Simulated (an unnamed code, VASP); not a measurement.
## Cross-check of LiH between VASP and the unnamed code

Wanted: the spread between two codes on one cell, functional and k mesh. Other levels of theory on this material are compared in a session of their own.

Program: the unnamed code. Level of theory: plane waves, with VASP 6.6.1 beside it; band structure at PBE and band structure at r2SCAN. Results are calculated unless marked as measured.

The database entry behind the starting cell differs from later determinations by our own check (the deuteride, about 0.2 % short), so it need not match the best structure at ambient conditions.

## 1. Starting point

Symmetry: Fm-3m, No. 225, cubic system. The conventional cell has a = 4.074 Å, b = 4.074 Å, c = 4.074 Å, α = 90.00°, β = 90.00°, γ = 90.00°. Li has 6 H at 2.04 Å nearest. Nearest to H lie 6 Li at 2.04 Å. Farther neighbours are not listed.

As a file:

```cif
data_structure
_symmetry_space_group_name_H-M 'P 1'
_symmetry_Int_Tables_number 1
_cell_length_a 2.8804
_cell_length_b 2.8804
_cell_length_c 2.8804
_cell_angle_alpha 60.000
_cell_angle_beta 60.000
_cell_angle_gamma 60.000
_cell_volume 16.90
loop_
_atom_site_label
_atom_site_type_symbol
_atom_site_fract_x
_atom_site_fract_y
_atom_site_fract_z
_atom_site_occupancy
Li1 Li 0.00000 0.00000 0.00000 1
H2 H 0.50000 0.50000 0.50000 1
```

## 2. VASP: band structure, PBE

Levels along a path test the potential and the projectors away from the mesh points.

Lines of VASP's logs that name or quote its potential files are left out.

INCAR reads:

```
SYSTEM = LiH
PREC = Accurate
ENCUT = 650
EDIFF = 1E-06
NELM = 100
ISMEAR = 0
SIGMA = 0.02
LREAL = .FALSE.
ALGO = Normal
GGA = PE
NBANDS = 14
LORBIT = 11
LWAVE = .FALSE.
LCHARG = .FALSE.
KPAR = 4
```

POSCAR reads:

```
LiH
1.0
    0.0000000000      2.0367500000      2.0367500000
    2.0367500000      0.0000000000      2.0367500000
    2.0367500000      2.0367500000      0.0000000000
Li H
1 1
Direct
    0.0000000000      0.0000000000      0.0000000000
    0.5000000000      0.5000000000      0.5000000000
```

KPOINTS reads:

```
Automatic mesh
0
Gamma
6 6 6
0 0 0
```

KPOINTS_OPT reads:

```
Line mode
16
Line-mode
Reciprocal
  0.00000000   0.00000000   0.00000000 GAMMA
  0.50000000   0.00000000   0.50000000 X

  0.50000000   0.00000000   0.50000000 X
  0.50000000   0.25000000   0.75000000 W

  0.50000000   0.25000000   0.75000000 W
  0.37500000   0.37500000   0.75000000 K

  0.37500000   0.37500000   0.75000000 K
  0.00000000   0.00000000   0.00000000 GAMMA

  0.00000000   0.00000000   0.00000000 GAMMA
  0.50000000   0.50000000   0.50000000 L

  0.50000000   0.50000000   0.50000000 L
  0.62500000   0.25000000   0.62500000 U

  0.62500000   0.25000000   0.62500000 U
  0.50000000   0.25000000   0.75000000 W

  0.50000000   0.25000000   0.75000000 W
  0.50000000   0.50000000   0.50000000 L

  0.50000000   0.50000000   0.50000000 L
  0.37500000   0.37500000   0.75000000 K

  0.62500000   0.25000000   0.62500000 U
  0.50000000   0.00000000   0.50000000 X
```

Potentials, in the order of the species: Li_sv and H (PBE family, release 64).

Started as:

```
> mpirun -np 4 vasp_std
```

Numbers of over 12 decimals in the logs are rounded to 6 here.

Log:

```text
[banner, memory and clock lines left out]
running    4 mpi-ranks, on    1 nodes
 distrk:  each k-point on    1 cores,    4 groups
 distr:  one band on    1 cores,    1 groups

 POSCAR found type information on POSCAR LiH
 POSCAR found :  2 types and       2 ions
 LDA part: xc-table for (Slater+PW92), standard interpolation
 POSCAR, INCAR and KPOINTS ok, starting setup
 FFT: planning ... GRIDC
 FFT: planning ... GRID_SOFT
 FFT: planning ... GRID
 WAVECAR not read
 entering main loop
       N       E                     dE             d eps       ncg     rms          rms(c)
DAV:   1     0.129582280303E+01    0.12958E+01   -0.15390E+03   448   0.317E+02
DAV:   2    -0.622194741167E+01   -0.75178E+01   -0.74440E+01   626   0.588E+01
DAV:   3    -0.636243277161E+01   -0.14049E+00   -0.14036E+00   550   0.631E+00
DAV:   4    -0.636293981728E+01   -0.50705E-03   -0.50704E-03   526   0.398E-01
DAV:   5    -0.636294232474E+01   -0.25075E-05   -0.25075E-05   570   0.257E-02    0.286E+00
DAV:   6    -0.618018157391E+01    0.18276E+00   -0.14130E-01   556   0.778E-01    0.142E+00
DAV:   7    -0.611995025250E+01    0.60231E-01   -0.17228E-01   582   0.978E-01    0.217E-01
DAV:   8    -0.612172999638E+01   -0.17797E-02   -0.35628E-03   550   0.271E-01    0.388E-02
DAV:   9    -0.612167135891E+01    0.58637E-04   -0.11537E-04   592   0.288E-02    0.508E-03
DAV:  10    -0.612166780015E+01    0.35588E-05   -0.45947E-06   514   0.114E-02    0.246E-03
DAV:  11    -0.612166713192E+01    0.66823E-06   -0.16814E-07   352   0.122E-03
   1 F= -.61216671E+01 E0= -.61216671E+01  d E =-.254701E-78
 Start KPOINTS_OPT (optional k-point list driver)
k-point batch [1-16\160]
       N       E                     dE             ncg
DAV:   1    -0.138763136570E+04   -0.32592E+04      448
DAV:   2    -0.152716281944E+04   -0.13953E+03      602
DAV:   3    -0.152992753190E+04   -0.27647E+01      546
DAV:   4    -0.152994676476E+04   -0.19233E-01      514
DAV:   5    -0.152994693251E+04   -0.16775E-03      550
DAV:   6    -0.152994693442E+04   -0.19137E-05      504
DAV:   7    -0.152994693444E+04   -0.20584E-07      456
[...]
k-point batch [145-160\160]
       N       E                     dE             ncg
DAV:   1    -0.130021694317E+04   -0.48104E+04      448
DAV:   2    -0.142743007884E+04   -0.12721E+03      652
DAV:   3    -0.142988892102E+04   -0.24588E+01      610
DAV:   4    -0.142989671647E+04   -0.77954E-02      556
DAV:   5    -0.142989675389E+04   -0.37421E-04      646
DAV:   6    -0.142989675416E+04   -0.26327E-06      528
```

Hardware: 4 MPI ranks of AMD EPYC 7571, shared host.

Parts of OUTCAR (step 2):

```text
ion  position               nearest neighbor table
   1  0.000  0.000  0.000-
   2  0.500  0.500  0.500-

  LATTYP: Found a face centered cubic cell.
 ALAT       =     4.0735000000

 Subroutine GETGRP returns: Found 48 space group operations
 (whereof 48 operations were pure point group operations)

The static configuration has the point symmetry O_h .

 Found     16 irreducible k-points:

   k-points           NKPTS =     16   k-points in BZ     NKDIM =     16   number of bands    NBANDS=     14

   dimension x,y,z NGX =    24 NGY =   24 NGZ =   24
   dimension x,y,z NGXF=    48 NGYF=   48 NGZF=   48

   ENCUT  =  650.0 eV  47.77 Ry    6.91 a.u.   5.99  5.99  5.99*2*pi/ulx,y,z

   NELECT =       4.0000    total number of electrons

 k-points in reciprocal lattice and weights: Automatic mesh
   0.00000000  0.00000000  0.00000000       0.005
   0.16666667  0.00000000  0.00000000       0.037
   0.33333333  0.00000000  0.00000000       0.037
   0.50000000  0.00000000  0.00000000       0.019
   0.16666667  0.16666667  0.00000000       0.028
   0.33333333  0.16666667  0.00000000       0.111
   0.50000000  0.16666667  0.00000000       0.111
  -0.33333333  0.16666667  0.00000000       0.111
  -0.16666667  0.16666667  0.00000000       0.056
[...]
-0.33333333  0.33333333  0.16666667       0.111
  -0.33333333  0.50000000  0.16666667       0.056

 average (electrostatic) potential at core
       1 -63.5136       2 -34.1036

 E-fermi :   0.1342

 k-point     1 :       0.0000    0.0000    0.0000
  band No.  band energies     occupation
      1     -44.4658      2.00000
      2      -5.3820      2.00000
      3      15.3459      0.00000
      4      17.2746      0.00000
      5      17.2746      0.00000
      6      17.2746      0.00000
      7      21.9037      0.00000
    ...

 k-point     2 :       0.1667    0.0000    0.0000
  band No.  band energies     occupation
      1     -44.4564      2.00000
      2      -4.9052      2.00000
      3      11.9955      0.00000
      4      15.4004      0.00000
      5      16.4899      0.00000
      6      16.4899      0.00000
      7      21.7680      0.00000
    ...

 k-point     3 :       0.3333    0.0000    0.0000
  band No.  band energies     occupation
      1     -44.4370      2.00000
      2      -3.6205      2.00000
      3       7.0075      0.00000
      4      13.7406      0.00000
      5      15.8875      0.00000
      6      15.8876      0.00000
      7      19.9296      0.00000
    ...

  Total       -0.1967077     -0.1967077     -0.1967077      0.0000000     -0.0000000     -0.0000000
  in kB      -18.6504252    -18.6504252    -18.6504252      0.0000000     -0.0000000     -0.0000000
  external PRESSURE =     -18.6504252 kB  Pullay stress =       0.0000000 kB

  energy-cutoff  :      650.00
  volume of cell :       16.90
      direct lattice vectors                 reciprocal lattice vectors
     0.000000000  2.036750000  2.036750000    -0.245489137  0.245489137  0.245489137
     2.036750000  0.000000000  2.036750000     0.245489137 -0.245489137  0.245489137
     2.036750000  2.036750000  0.000000000     0.245489137  0.245489137 -0.245489137

 POSITION                                       TOTAL-FORCE (eV/Angst)
 -----------------------------------------------------------------------------------
      0.00000      0.00000      0.00000         0.000000      0.000000      0.000000
      2.03675      2.03675      2.03675         0.000000     -0.000000     -0.000000
 -----------------------------------------------------------------------------------
    total drift:                                0.000000     -0.000000     -0.000000

  FREE ENERGIE OF THE ION-ELECTRON SYSTEM (eV)
  ---------------------------------------------------
  free  energy   TOTEN  =        -6.1216671319 eV

  energy  without entropy=       -6.1216671319  energy(sigma->0) =       -6.12166713

 total charge
# of ion       s       p       d       tot
------------------------------------------
    1        2.019   0.055   0.000   2.074
    2        0.538   0.002   0.000   0.539
--------------------------------------------------
tot          2.557   0.057   0.000   2.614

[... 3 further parts left out ...]
```

The run ends at a pressure of -1.87 GPa.

## 3. The unnamed code: band structure, PBE

The unnamed code runs on its default PAW (the set named soft_2) files.

The same cell, functional, mesh and smearing now go to the unnamed code, which takes its cutoff from its data sets.

input.yaml reads:

```yaml
crystal:
  lattice:
    - [0.0, 2.03675, 2.03675]
    - [2.03675, 0.0, 2.03675]
    - [2.03675, 2.03675, 0.0]
  atoms:
    - { symbol: Li, position: [0.0, 0.0, 0.0] }
    - { symbol: H, position: [0.5, 0.5, 0.5] }
hamiltonian:
  xc: pbe
  pseudopotentials: { kind: paw }
kpoints:
  mp_grid: { grid: [6, 6, 6] }
  band_path:
    path:
      - [0.0, 0.0, 0.0]
      - [0.16667, 0.0, 0.16667]
      - [0.33333, 0.0, 0.33333]
      - [0.5, 0.0, 0.5]
      - [0.5, 0.08333, 0.58333]
      - [0.5, 0.18333, 0.68333]
      - [0.5, 0.25, 0.75]
      - [0.45, 0.3, 0.75]
      - [0.40833, 0.34167, 0.75]
      - [0.35, 0.35, 0.7]
      - [0.225, 0.225, 0.45]
      - [0.075, 0.075, 0.15]
      - [0.03333, 0.03333, 0.03333]
      - [0.23333, 0.23333, 0.23333]
      - [0.4, 0.4, 0.4]
      - [0.51667, 0.46667, 0.51667]
      - [0.55833, 0.38333, 0.55833]
      - [0.60833, 0.28333, 0.60833]
      - [0.60833, 0.25, 0.64167]
      - [0.55833, 0.25, 0.69167]
      - [0.51667, 0.25, 0.73333]
      - [0.5, 0.3, 0.7]
      - [0.5, 0.38333, 0.61667]
      - [0.5, 0.48333, 0.51667]
      - [0.475, 0.475, 0.55]
      - [0.425, 0.425, 0.65]
      - [0.38333, 0.38333, 0.73333]
      - [0.59167, 0.18333, 0.59167]
      - [0.55, 0.1, 0.55]
      - [0.5, 0.0, 0.5]
    npoints: 1
scf:
  occupations: { method: gaussian, width: 0.02 }
  n_extra_bands: 7
output:
  forces: true
  stress: true
  eigenvalues: true
```

Started as:

```
> dft run input.yaml --threads 2 --pin off --max-ram 4608MiB --backend cpu --events-out ev --progress --plain --runs-dir out
```

Log:

```text
scf.n_extra_bands = 7 over 2 filled bands (N_el = 4.0): the run solves 9 bands
Engine: dft, aarch64-unknown-linux-gnu
Pseudopotentials: kind: paw
Pseudopotential: Li, paw, valence charge 3, recommended cutoff 420 eV (normal), Li.paw
Pseudopotential: H, paw, valence charge 1, recommended cutoff 420 eV (normal), H.paw
Functional definition: PBE
  parameter kappa = 0.804
  parameter beta = 0.066725
  exchange = pbe_x(kappa = kappa, mu = beta*pi^2/3)
  correlation = pbe_c(beta = beta)
Crystal: 2 atoms, lattice volume = 16.898 Å³
Basis set: ecut = 420 eV, 331 PW (Γ), exchange–correlation on 40×40×40 points (8 copies of the dense FFT grid, shifted against one another)
Bands: 9, of which v1, the nominal top of the filled ones, is band 2 counted from 1 (1 counted from 0)
Symmetry: 48 space group operations
Space group: Fm-3m (ITA 225), of the structure as read, at distance tolerance 2.6e-5 Å
k-points: 16 of 216
Non-local potential: Li, projectors of the file, l = 0: 3, l = 1: 2, l = 2: 1
Non-local potential: H, projectors of the file, l = 0: 2, l = 1: 1
PAW form: soft (Blöchl's): semilocal exchange-correlation on the pseudo side does not see the compensation charge
PAW one-centre angular grid: Li, 110 points (default); XC on 64 Gauss nodes
PAW one-centre angular grid: H, 110 points (default); XC on 64 Gauss nodes
Initial density: superposition of atomic densities (neutral atoms: chi_scale 0, normalization atom), corrected by the library's trained network
Initial wavefunctions: pseudopotential atomic-orbital guess
Functional: x = pbe(κ = 0.804, μ = 0.219515), c = pbe(β = 0.066725)
SCF iter   1: F=—  HF=-221.386503 eV  |F-HF|=—  |Δ(HF+E_count)|=         —  Δρ=7.66e-4  dr2=4.17e-5  ethr=1.77e-3  ⟨swp⟩=5.1  Hψ=909  notcnv=0  defer=2
preconditioner: auto → none  [insulator: Δε(μ)=3.006 eV  Ē_g=19.106 eV  σ=0.020 eV  W_gap=1.00  n_scr=0 (ndim 8)  ℏωp=12.8 eV  f_vac=0.000  D(μ)=0.00/eV (n_scr^D=0)  ε∞_Penn≈1.4]
SCF iter   2: F=—  HF=-221.386532 eV  |F-HF|=—  |Δ(HF+E_count)|=   2.90e-5  Δρ=4.20e-4  dr2=1.35e-5  ethr=1.04e-6  ⟨swp⟩=1.9  Hψ=286  notcnv=0  defer=21
SCF iter   3: F=—  HF=-221.386552 eV  |F-HF|=—  |Δ(HF+E_count)|=   1.92e-5  Δρ=1.57e-4  dr2=3.42e-6  ethr=3.38e-7  ⟨swp⟩=2.0  Hψ=123  notcnv=0  defer=21
SCF iter   4: F=—  HF=-221.386551 eV  |F-HF|=—  |Δ(HF+E_count)|=   6.23e-7  Δρ=1.14e-4  dr2=1.84e-6  ethr=8.55e-8  ⟨swp⟩=1.0  Hψ=107  notcnv=0  defer=21
iter 5 did not close the SCF: its close was put off for the readings that it lacked (scf_convergence_deferred on its scf_iter line)
SCF iter   5: F=-221.386550 eV  HF=-221.386550 eV  |F-HF|=3.00e-8  |Δ(HF+E_count)|=   6.56e-7  Δρ=1.93e-5  dr2=4.94e-8  ethr=4.61e-8  ⟨swp⟩=1.8  Hψ=119  notcnv=0  defer=21
SCF iter   6: F=-221.386550 eV  HF=-221.386550 eV  |F-HF|=1.26e-8  |Δ(HF+E_count)|=   1.16e-8  Δρ=1.27e-5  dr2=2.25e-8  ethr=1.24e-9  ⟨swp⟩=4.5  Hψ=583  notcnv=0
SCF 1 converged in 6 iterations: F = -221.386550 eV  dr2 = 2.25e-8
  greatest PAW one-centre occupation: 1.000 electrons in one spin orbital (limit 2), on the Li atom at site 0 (counted from 0), in its partial waves of l = 0
NSCF: frozen V_eff on 30 k-points
SCF converged after 6 iterations
Free energy (F): -221.386550 eV
Harris-Foulkes:  -221.386550 eV  (|F-HF|=1.26e-8)
Internal energy: -221.386550 eV  (E = F + TS)
E sigma→0 (E₀):  -221.386550 eV
Fermi energy:    1.995814 eV
--- Per-component energies (eV) ---
  E_band       = -91.085536
  E_kinetic    = 35.610195
  E_local      = -126.384785  (includes V_loc(G=0)·N_el)
  E_nonlocal   = -31.778377
  E_hartree    = 35.369672
  E_xc         = -20.075428
  E_vxc        = -25.909796  (∫ρ·V_xc dr)
  E_paw        = -21.533881  (= ΣΔE_a)
  E_vpaw       = -13.360902  (= ΣTr[D̂ρ^β])
  E_aug_tail   = -0.001032  (compensation charges beyond the density's cutoff)
  E_ewald      = -92.592916
  E_smearing   = -0.000000  (= −TS)
  E_closure    = -0.000000  (closes the sum)
  Σ components = -221.386550   (vs F -221.386550, Δ=0.00e0)
--- Forces (eV/Å), atoms counted from 1 ---
  atom   1  Li    -0.00000000     0.00000000    -0.00000000
  atom   2  H      0.00000000    -0.00000000    -0.00000000
  max |Σ_I F_I| component: 1.34e-30 eV/Å
--- Stress (GPa, compression-positive) ---
       -1.621775       0.000000       0.000000
        0.000000      -1.621775       0.000000
        0.000000       0.000000      -1.621775
  P = ⅓ Tr σ = -1.6218 GPa (-16.218 kbar)
--- Band table (eV; the first three rows and the last of 16) ---
  k-point 0: bands = ["-43.8348", "-4.7724", "15.9656", "17.8815", "17.8815", "17.8815", "22.5124", "22.5124", "22.5124"]
  k-point 1: bands = ["-43.8252", "-4.2935", "12.6081", "16.0175", "17.0992", "17.0992", "22.3778", "23.6894", "23.6894"]
  k-point 2: bands = ["-43.8060", "-3.0064", "7.6144", "14.3574", "16.4976", "16.4976", "20.5399", "20.5399", "24.8173"]
  k-point 15: bands = ["-43.7844", "0.3319", "4.4917", "7.4118", "11.6766", "17.4414", "19.8074", "28.5790", "28.7652"]
```

It took 0.65 s on 2 threads of Arm Neoverse N1, shared host; peak memory 0.22 GiB; 0.85 s of CPU time.

## 4. Comparison

Known differences besides the potentials themselves: the cutoff is 420 eV in the unnamed code and 650 eV in VASP; VASP leaves aspherical gradient terms in its spheres out (LASPH is not set), the unnamed code keeps them. Total energies have different zeros and are not compared.

The two programs side by side:

```csv
quantity,unnamed code,VASP,difference
pressure (GPa),-1.62,-1.87,+0.24
pressure without the unnamed code's Pulay correction (GPa),-1.73,-1.87,+0.14
gap over the path points (eV),3.018,3.012,+0.006
```

Levels at points of the path, from each program's valence-band top (eV; 1 filled, then empty):

```csv
k (reciprocal lattice),unnamed code,VASP
0.000 0.000 0.000,-5.26 15.48 17.39,-5.25 15.47 17.40
0.167 0.000 0.167,-4.60 12.75 14.33,-4.60 12.75 14.33
0.333 0.000 0.333,-2.56 7.18 11.54,-2.56 7.18 11.54
0.500 0.000 0.500,0.00 3.02 10.58,0.00 3.01 10.58
0.500 0.083 0.583,-0.05 3.27 9.00,-0.05 3.26 9.00
0.500 0.183 0.683,-0.17 4.21 6.55,-0.17 4.21 6.55
0.500 0.250 0.750,-0.20 5.23 5.23,-0.21 5.22 5.22
0.450 0.300 0.750,-0.32 4.53 6.32,-0.32 4.52 6.32
0.408 0.342 0.750,-0.44 4.21 7.15,-0.44 4.20 7.16
0.350 0.350 0.700,-0.77 4.62 7.14,-0.78 4.61 7.15
```

Among the levels compared at these points, filled levels agree within 6 meV and empty ones within 12 meV. The unnamed code's pressure holds a Pulay correction of 0.11 GPa; VASP's holds none.

## 5. The unnamed code: band structure, r2SCAN

The same path points are solved in both programs, so levels can be compared one by one.

Changes to input.yaml since step 3:

```diff
@@ -9,3 +9,3 @@
 hamiltonian:
-  xc: pbe
+  xc: r2scan
   pseudopotentials: { kind: paw }
```

Log:

```text
[...]
Crystal: 2 atoms, lattice volume = 16.898 Å³
Basis set: ecut = 500 eV, 411 PW (Γ), exchange–correlation on 96×96×96 points (64 copies of the dense FFT grid, shifted against one another)
Bands: 9, of which v1, the nominal top of the filled ones, is band 2 counted from 1 (1 counted from 0)
Symmetry: 48 space group operations
[...]
k-points: 16 of 216
[...]
Free energy (F): -222.011068 eV
[...]
Internal energy: -222.011068 eV  (E = F + TS)
E sigma→0 (E₀):  -222.011068 eV
Fermi energy:    2.026857 eV
[...]
--- Stress (GPa, compression-positive) ---
       -1.661357       0.000000      -0.000000
        0.000000      -1.661357      -0.000000
        0.000000      -0.000000      -1.661357
  P = ⅓ Tr σ = -1.6614 GPa (-16.614 kbar)
--- Band table (eV; the first three rows and the last of 16) ---
[...]
[key lines of the parts left out:]
SCF converged after 6 iterations
```

The job ended after 1.3 s (2 threads; peak memory 0.23 GiB; 2 s of CPU time).

(Continued in part 2 of 2.)

[Lines on the potential files, build, host, timing and source positions are cut from VASP's logs without a mark.]

[Logs are printed without paths, hosts, clocks, repeated set-up lines and the standing remarks that a program may print on its own settings, such as how far it seeks lower states.]

[Hosts, paths, dates, database ids (printed as entryN), source tags and the programs' standing remarks are cut or masked in the printed files.]
